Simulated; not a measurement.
**VN: trial inputs**

The task: vary one input for VN at random, run each variation, and where one fails, undo its changes one group at a time.

Computed with an electronic-structure code (DFT PBE, scalar-relativistic, plane waves, PAW for the reference; the trials change it, as their inputs show, unless a step's input says otherwise).

2 further runs of the same task are left out: 1 that didn't finish, 1 set aside as unsound or not needed.

**What is known from experiment.**

Vanadium nitride, VN: measured properties of the rock-salt phase

Q: How large is the cubic cell?
A: Reference works give a = 0.414 nm [5], 0.4139 nm [7] and 4.13 kX [6]; the last converts to about 0.414 nm. In a porous single-crystalline monolith grown from BiVO₄ in ammonia, aberration-corrected STEM shows lattice spacings of 0.239 nm for (111) and 0.124 nm for (311) [11], compatible with that cell within the rounding of image measurements. Compiled densities are 6.04 [12] and 6.10 g/cm³ [13, 14]. The nitrogen content of VN varies, and the cell shrinks as nitrogen is lost, so the compiled figures are not fine tests. Thermal expansion and zero-point motion make the room-temperature cell edge larger than a static one, by roughly 0.001 nm.

Q: How stiff is it?
A: Nanoindentation of a stoichiometric, 300 nm single-crystal (001) film on MgO gives an elastic modulus of 333 ± 8 GPa at room temperature [3]. The evaluation uses a calculated Poisson's ratio [3], so the result is not wholly independent of theory. A compiled Young's modulus for ceramic VN is much higher, 460 GPa [4].

Q: How does it conduct, and when does it superconduct?
A: A 30 nm epitaxial film on MgO(001), slightly rich in vanadium (V:N = 52.5:47.5), has a room-temperature resistivity of 42.5 μΩ cm and a resistive transition with its midpoint at 7.7 K [10]. Compiled transition temperatures are 8.20 K [8] and 8.5 K, the latter for at most about 1% nonmetal vacancies [9]. The paper links the film's resistance on cooling to a structural transition from cubic to tetragonal at 250 K [10]. Its 7.7 K therefore probably belongs to the tetragonal phase, as the compiled temperatures may too, and a calculation on the ideal cubic cell would then treat a different structure.

Q: What are the thermal data?
A: The compiled standard entropy at 298 K is 37.3 ± 0.4 J/(K mol) [1], or 37 J/(K mol) in a second work [2]. The compiled mean linear expansion coefficient between 20 and 1000 °C is 8.1 × 10⁻⁶ /K [12]. A compiled formation enthalpy of −170.8 kJ/mol [6] is an old value; the usual one is about −217 kJ/mol.

Q: Where do the core levels lie?
A: In situ XPS on the same kind of 30 nm film places N 1s at 397.4 eV and V 2p₁/₂ at 521.1 eV, on an energy scale calibrated to V 2p₃/₂ at 513.6 eV [10]. The vanadium spin-orbit splitting is thus 7.5 eV, a difference that does not depend on the energy reference.

Sources

[1] a printed reference work, on thermochemical data of vanadium and tungsten compounds
[2] a printed reference work, on thermochemical data of inorganic compounds and alloy phase diagrams
[3] "Adaptive hard and tough mechanical response in single-crystal B1 VNx ceramics via control of anion vacancies" (2020, arXiv:2001.08933)
[4] a printed reference work, on properties of ceramic nitrides, borides, silicides and oxides
[5] a printed reference work, on lattice parameters of common binary compounds
[6] a printed reference work, on carbide, nitride and boride phases in superalloys
[7] a printed reference work, on nitriding of steels and alloy nitride formation
[8] a printed reference work, on superconducting transition temperatures of intermetallic compounds
[9] a printed reference work, on superconducting transition temperatures of transition metal compounds
[10] "Epitaxial growth and superconducting properties of thin-film PdFe/VN and VN/PdFe bilayers on MgO(001) substrates" (2020, doi:10.3762/bjnano.11.65)
[11] "Porous Single-Crystalline Monolith to Enhance Catalytic Activity and Stability" (2022, doi:10.34133/2022/9861518)
[12] a printed reference work, on properties and synthesis of non-oxide refractory compounds
[13] a printed reference work, on chemical vapour deposition of diamond films
[14] a printed reference work, on nitriding of steel and alloy nitride properties

The runs below aren't set against these values.

**1. The structure to begin with**

Symmetry: Fm-3m, No. 225, cubic system. Conventional cell: a = 4.125 Å, b = 4.125 Å, c = 4.125 Å, α = 90.00°, β = 90.00°, γ = 90.00°. V (site symmetry m-3m) has 6 N at 2.06 Å as nearest neighbours. N (site symmetry m-3m) is surrounded by 6 V at 2.06 Å.

Coordinates:

```cif
data_structure
_symmetry_space_group_name_H-M 'P 1'
_symmetry_Int_Tables_number 1
_cell_length_a 2.9168
_cell_length_b 2.9168
_cell_length_c 2.9168
_cell_angle_alpha 60.000
_cell_angle_beta 60.000
_cell_angle_gamma 60.000
_cell_volume 17.55
loop_
_atom_site_label
_atom_site_type_symbol
_atom_site_fract_x
_atom_site_fract_y
_atom_site_fract_z
_atom_site_occupancy
V1 V 0.00000 0.00000 0.00000 1
N1 N 0.50000 0.50000 0.50000 1
```

The structure comes from the Materials Project (structure only); it is used as listed.

**2. The reference input**

Input file input.yaml:

```yaml
crystal:
  lattice:
    - [0.0, 2.062465, 2.062465]
    - [2.062465, 0.0, 2.062465]
    - [2.062465, 2.062465, 0.0]
  atoms:
    - { symbol: V, position: [0.0, 0.0, 0.0], spin: 2.0 }
    - { symbol: "N", position: [0.5, 0.5, 0.5] }
basis:
  ecutwfc: 420
kpoints:
  mp_grid: { grid: [6, 6, 6] }
hamiltonian:
  xc: pbe
scf:
  occupations: { method: gaussian, width: 0.1 }
  lower_state_search: "off"
output:
  forces: true
  stress: true
  eigenvalues: true
  populations: true
magnetization:
  spin_polarized: true
```

It was run beforehand and gave: -1649.1597 eV/atom at zero smearing, pressure -0.80 GPa, largest force 0.000 eV/Å, no gap on the mesh, site moments V +0.28 μB, in 26 SCF cycles and 6.5 s.

Settings here are deliberately varied, not converged. Energies are extrapolated to zero smearing. Many trials also carry a cap on SCF cycles, which stays when other changes are undone.

**3. Trial 1**

Input file input.yaml:

```yaml
crystal:
  lattice:
    - [0.0, 2.062465, 2.062465]
    - [2.062465, 0.0, 2.062465]
    - [2.062465, 2.062465, 0.0]
  atoms:
    - { symbol: V, position: [0.0, 0.0, 0.0], spin: 0.3 }
    - { symbol: "N", position: [0.5, 0.5, 0.5] }
basis:
  ecutwfc: 350
kpoints:
  mp_grid: { grid: [6, 6, 6] }
hamiltonian:
  xc: pbe
  pseudopotentials: { kind: nc }
scf:
  occupations: { method: fermi_dirac, width: "1000 K" }
  lower_state_search: "off"
  max_iter: 80
  convergence: { dr2_threshold: "1e-7 eV" }
output:
  forces: true
  stress: true
  eigenvalues: true
  populations: true
magnetization:
  spin_polarized: true
```

Started as:

```
$ dft run input.yaml --threads 1 --pin off --max-ram 1331MiB --backend cpu --events-out ev --progress --plain --runs-dir out
```

The program printed, shortened:

```text
Warning: basis.ecutwfc = 350 eV is below the records' recommended 1240 eV, and the density's cutoff is lower with it unless basis.ecutrho_ratio is high enough to keep the records' density cutoff: compare with a run at a higher cutoff
Warning: output.stress: scf.convergence.dr2_threshold = 1e-7 eV (the SCF's general default) is looser than the 2e-10 eV advised for a printed stress (1e-10 eV for each atom of the cell: 2). What an SCF threshold leaves in a stress goes as its square root, and in the free energy as the [...]
Warning: RAYON_NUM_THREADS=1 ignored (pool sized by the plan → 1); use --threads N
[...]
Pseudopotentials: kind: nc
Pseudopotential: V, nc, valence charge 13, recommended cutoff 1142.878222 eV (normal), V.nc.paw
Pseudopotential: N, nc, valence charge 5, recommended cutoff 1240 eV (normal), N.nc.paw
Functional definition: PBE
[...]
Crystal: 2 atoms, lattice volume = 17.546 Å³
Basis set: ecut = 350 eV, 259 PW (Γ), exchange–correlation on 36×36×36 points (8 copies of the dense FFT grid, shifted against one another)
Bands: 14, of which v1, the nominal top of the filled ones, is band 9 counted from 1 (8 counted from 0)
Symmetry: 48 space group operations
Space group: Fm-3m (ITA 225), of the structure as read, at distance tolerance 2.6e-5 Å
Magnetic group: BNS 225.116 (UNI 1618), of the structure as read, at distance tolerance 2.6e-5 Å
k-points: 16 of 216
[...]
Starting moments: Σ|m| = 0.3 μB on 1 of 2 sites
[...]
SCF iter   1: F=—  HF=-2350.834366 eV  |F-HF|=—  |Δ(HF+E_count)|=         —  Δρ=1.93e-1 (↑1.93e-1 ↓1.62e-1)  dr2=1.14e1  dr2_m=5.96e-2  M=0.092 μB ∫|m|=0.092 μB  β_m=0.30  ethr=3.10e-3  ⟨swp⟩=5.6  Hψ=2462  notcnv=0
[...]
spin-set hold released at iteration 8 (site moments contracting): the magnetisation degrees of freedom join the quasi-Newton model from the next iteration; the mixer history was flushed
[...]
SCF iter  15: F=-2345.868602 eV  HF=-2345.868602 eV  |F-HF|=5.00e-12  |Δ(HF+E_count)|=  6.46e-11  Δρ=1.52e-7 (↑1.52e-7 ↓9.95e-8)  dr2=4.17e-13  dr2_m=2.38e-12  M=0.000 μB ∫|m|=0.000 μB  ethr=1.00e-12  ⟨swp⟩=1.0  Hψ=1240  notcnv=0
WARN: the starting moments were not kept: the SCF closed with an absolute magnetisation of 2.1e-6 μB, where they sum to 0.3 μB in size (1 site). That is at most 0.1 of that sum. Measured as dr2_m measures the in/out step, that magnetisation stands 2.0e-12 eV from none, at or under the [...]
SCF converged after 15 iterations
Magnetization: 0.0000 μB (9.0000 up, 9.0000 down)
Absolute magnetization: 0.0000 μB (∫|ρ↑−ρ↓|)
Spin contamination: 0.0000 ħ² per cell (⟨S²⟩ above its minimum at these occupations)
Per-site moments (μB) at R_I (Å): [(1.4391178559913568e-6, 0.8507668125000001), (2.5860715113783624e-8, 0.8507668125000001)]
Free energy (F): -2345.868602 eV
[...]
E sigma→0 (E₀):  -2345.853565 eV
Entropy (-TS):   -0.030073 eV (-15.037 meV/atom)
Fermi energy:    21.560261 eV
[...]
--- Forces (eV/Å), atoms counted from 1 ---
  atom   1  V      0.00000000     0.00000000     0.00000000
  atom   2  N      0.00000000    -0.00000000     0.00000000
[...]
--- Stress (GPa, compression-positive) ---
       72.584485       0.000000      -0.000000
        0.000000      72.584485       0.000000
       -0.000000       0.000000      72.584485
  P = ⅓ Tr σ = 72.5845 GPa (725.845 kbar)
--- Band table (eV; the first three rows and the last of 32) ---
  k-point 0 ↑: bands = ["-50.8925", "-24.8381", "-24.8381", "-24.8381", "0.5533", "18.3853", "18.3853", "18.3853", "19.2625", "19.2625", "19.2625", "21.5451", "21.5451", "24.8112"]
[...]
--- Löwdin populations: 2 sites ---
  site symbol       q [e]    m [muB]
     0      V     11.8702     0.0000
     1      N      5.8886    -0.0000
  spilling = 0.013399 (of n_electrons = 18.000000)
```

Run time: 2.3 s. Hardware: 1 thread of an x86-64 CPU, shared host; peak memory 0.23 GiB.

The run converges in 15 SCF iterations on 16 irreducible k-points: pressure 72.58 GPa, no gap on the mesh, cell moment 0.00 μB. It warns that the cutoff lies under the recommended one; that the starting moments were lost; that the typed SCF threshold is loose for the stress.

**4. Trial 2**

Input file input.yaml:

```yaml
crystal:
  lattice:
    - [0.0, 2.062465, 2.062465]
    - [2.062465, 0.0, 2.062465]
    - [2.062465, 2.062465, 0.0]
  atoms:
    - { symbol: V, position: [0.0, 0.0, 0.0] }
    - { symbol: "N", position: [0.5, 0.5, 0.5] }
basis:
  precision: f64
kpoints:
  mp_grid: { grid: [6, 6, 6] }
hamiltonian:
  xc: pbe
  pseudopotentials: { kind: nc }
scf:
  occupations: { method: gaussian, width: 0.1 }
  max_iter: 89
output:
  forces: true
  stress: true
  eigenvalues: true
magnetization:
  spin_orbit: true
```

Started as:

```
$ dft run input.yaml --threads 1 --pin off --max-ram 1331MiB --backend cpu --events-out ev --progress --plain --runs-dir out
```

The program printed:

```text
Error: 2 input errors — fix all and re-run
  1. inconsistent input (magnetization.spin_orbit, magnetization.noncollinear): true requires noncollinear: true — spin–orbit coupling acts on 2-spinor wavefunctions; set both flags
  2. inconsistent input (magnetization.spin_orbit, hamiltonian.pseudopotentials.kind): true requires a fully-relativistic hamiltonian.pseudopotentials.kind (nc_fr or paw_fr), or kind: all_electron without datasets and paw, which then solves Dirac's equation on LAPW. paw_fr resolves this project's PAW files (source: dft) by j as it reads them
```

Wall time 0.05 s (1 thread, shared host); peak memory 0.05 GiB.

The program refuses the input.

**5. Trial 2, with the spin settings set back**

Changes to input.yaml since step 4:

```diff
@@ -6,3 +6,3 @@
   atoms:
-    - { symbol: V, position: [0.0, 0.0, 0.0] }
+    - { symbol: V, position: [0.0, 0.0, 0.0], spin: 0.3 }
     - { symbol: "N", position: [0.5, 0.5, 0.5] }
@@ -17,2 +17,3 @@
   occupations: { method: gaussian, width: 0.1 }
+  lower_state_search: "off"
   max_iter: 89
@@ -22,3 +23,4 @@
   eigenvalues: true
+  populations: true
 magnetization:
-  spin_orbit: true
+  spin_polarized: true
```

Started as:

```
$ dft run input.yaml --threads 1 --pin off --max-ram 1331MiB --backend cpu --events-out ev --progress --plain --runs-dir out
```

The program printed, shortened:

```text
[...]
SCF converged after 11 iterations
Magnetization: 0.3410 μB (9.1705 up, 8.8295 down)
Absolute magnetization: 0.3661 μB (∫|ρ↑−ρ↓|)
Spin contamination: 0.0012 ħ² per cell (⟨S²⟩ above its minimum at these occupations)
Per-site moments (μB) at R_I (Å): [(0.2861316468237844, 0.8507668125000001), (-0.011882884787663934, 0.8507668125000001)]
Free energy (F): -2386.029677 eV
[...]
E sigma→0 (E₀):  -2386.025339 eV
Entropy (-TS):   -0.008675 eV (-4.337 meV/atom)
Fermi energy:    18.548465 eV
[...]
--- Forces (eV/Å), atoms counted from 1 ---
  atom   1  V     -0.00000000     0.00000000    -0.00000000
  atom   2  N      0.00000000    -0.00000000     0.00000000
[...]
--- Stress (GPa, compression-positive) ---
       -0.612457       0.000000       0.000000
        0.000000      -0.612457      -0.000000
        0.000000       0.000000      -0.612457
  P = ⅓ Tr σ = -0.6125 GPa (-6.125 kbar)
--- Band table (eV; the first three rows and the last of 32) ---
  k-point 0 ↑: bands = ["-47.0466", "-20.6867", "-20.6867", "-20.6867", "0.5337", "16.2759", "16.2759", "16.2759", "16.8391", "16.8391", "16.8391", "17.9693", "17.9693", "24.3905"]
[...]
--- Löwdin populations: 2 sites ---
  site symbol       q [e]    m [muB]
     0      V     12.1196     0.3592
     1      N      5.8119    -0.0186
  spilling = 0.003802 (of n_electrons = 18.000000)
```

It took 7.1 s on 1 thread of an x86-64 CPU, shared host; peak memory 0.3 GiB.

The run converges in 11 SCF iterations on 16 irreducible k-points: pressure -0.61 GPa, no gap on the mesh, cell moment 0.34 μB.

**6. Trial 3**

Changes to input.yaml since step 2:

```diff
@@ -6,4 +6,5 @@
   atoms:
-    - { symbol: V, position: [0.0, 0.0, 0.0], spin: 2.0 }
+    - { symbol: V, position: [0.0, 0.0, 0.0], spin: 0.3 }
     - { symbol: "N", position: [0.5, 0.5, 0.5] }
+total_charge: 0.5
 basis:
@@ -11,3 +12,3 @@
 kpoints:
-  mp_grid: { grid: [6, 6, 6] }
+  mp_grid: { kspacing: 1.3 }
 hamiltonian:
```

Started as:

```
$ dft run input.yaml --threads 1 --pin off --max-ram 1331MiB --backend cpu --events-out ev --progress --plain --runs-dir out
```

The program printed, shortened:

```text
[...]
SCF converged after 14 iterations
Magnetization: 0.8332 μB (9.1666 up, 8.3334 down)
Absolute magnetization: 0.8699 μB (∫|ρ↑−ρ↓|, with the PAW one-centre terms)
Spin contamination: 0.0052 ħ² per cell (⟨S²⟩ above its minimum at these occupations)
Per-site moments (μB) at R_I (Å): [(0.6805940543577296, 0.8507668125000001), (-0.014470268725904971, 0.8507668125000001)]
Free energy (F): -3307.149418 eV
[...]
E sigma→0 (E₀):  -3307.140008 eV
Entropy (-TS):   -0.018820 eV (-9.410 meV/atom)
Fermi energy:    17.588340 eV
[...]
--- Forces (eV/Å), atoms counted from 1 ---
  atom   1  V     -0.00000000     0.00000000    -0.00000000
  atom   2  N      0.00000000     0.00000000     0.00000000
[...]
--- Stress (GPa, compression-positive) ---
       30.903093       0.000000      -0.000000
        0.000000      30.903093      -0.000000
        0.000000       0.000000      30.903093
  P = ⅓ Tr σ = 30.9031 GPa (309.031 kbar)
--- Band table (eV; the first three rows and the last of 8) ---
  k-point 0 ↑: bands = ["-48.1207", "-21.7138", "-21.7138", "-21.7138", "0.6515", "16.1651", "16.1651", "16.1651", "16.3601", "16.3601", "16.3601", "17.2203", "17.2203", "24.4708", "32.8134", "37.9201", "37.9201"]
[...]
--- Löwdin populations: 2 sites ---
  site symbol       q [e]    m [muB]
     0      V     11.7874     0.8577
     1      N      5.6574    -0.0266
  spilling = 0.003150 (of n_electrons = 17.500000)
```

Run time: 2.1 s. Hardware: 1 thread of an x86-64 CPU, shared host; peak memory 0.28 GiB.

The run converges in 14 SCF iterations on 4 irreducible k-points: pressure 30.90 GPa (with the neutralising background of the charged cell), no gap on the mesh, cell moment 0.83 μB.

**7. Trial 4**

Input file input.yaml:

```yaml
crystal:
  lattice:
    - [0.0, 2.3236208591, 2.3236208591]
    - [2.3236208591, 0.0, 2.3236208591]
    - [2.3236208591, 2.3236208591, 0.0]
  atoms:
    - { symbol: V, position: [0.0, 0.0, 0.0], spin: 0.3 }
    - { symbol: "N", position: [0.5, 0.5, 0.5] }
basis:
  ecutwfc: 420
kpoints:
  mp_grid: { grid: [6, 6, 6] }
hamiltonian:
  xc: pbe
scf:
  occupations: { method: gaussian, width: 0.1 }
  lower_state_search: "off"
  n_extra_bands: 12
output:
  forces: true
  stress: true
  eigenvalues: true
  populations: true
magnetization:
  spin_polarized: true
```

Started as:

```
$ dft run input.yaml --threads 1 --pin off --max-ram 1331MiB --backend cpu --events-out ev --progress --plain --runs-dir out
```

The program printed, shortened:

```text
[...]
SCF converged after 21 iterations
Magnetization: 1.7502 μB (9.8751 up, 8.1249 down)
Absolute magnetization: 2.0277 μB (∫|ρ↑−ρ↓|, with the PAW one-centre terms)
Spin contamination: 0.0363 ħ² per cell (⟨S²⟩ above its minimum at these occupations)
Per-site moments (μB) at R_I (Å): [(1.5827208390396368, 0.9584936043787501), (-0.13626325511348575, 0.9584936043787501)]
Free energy (F): -3296.817239 eV
[...]
E sigma→0 (E₀):  -3296.809603 eV
Entropy (-TS):   -0.015273 eV (-7.636 meV/atom)
Fermi energy:    11.522578 eV
[...]
--- Forces (eV/Å), atoms counted from 1 ---
  atom   1  V     -0.00000000     0.00000000     0.00000000
  atom   2  N      0.00000000    -0.00000000     0.00000000
[...]
--- Stress (GPa, compression-positive) ---
      -43.387867      -0.000000       0.000000
       -0.000000     -43.387867      -0.000000
        0.000000      -0.000000     -43.387867
  P = ⅓ Tr σ = -43.3879 GPa (-433.879 kbar)
--- Band table (eV; the first three rows and the last of 32) ---
  k-point 0 ↑: bands = ["-54.2008", "-27.9443", "-27.9443", "-27.9443", "-3.5289", "10.2146", "10.2146", "10.2146", "10.3914", "10.3914", "10.3914", "11.1509", "11.1509", "14.1823", "24.5902", "27.5431", "27.5431", "27.5431", "31.7387", "31.7387", "31.7387"]
[...]
--- Löwdin populations: 2 sites ---
  site symbol       q [e]    m [muB]
     0      V     11.9656     1.9277
     1      N      5.9468    -0.1829
  spilling = 0.004867 (of n_electrons = 18.000000)
```

It took 5.5 s on 1 thread of an x86-64 CPU, shared host; peak memory 0.3 GiB.

The run converges in 21 SCF iterations on 16 irreducible k-points: energy 755 meV per atom above the reference, pressure -43.39 GPa, no gap on the mesh, cell moment 1.75 μB.

(Continued in part 2 of 2.)
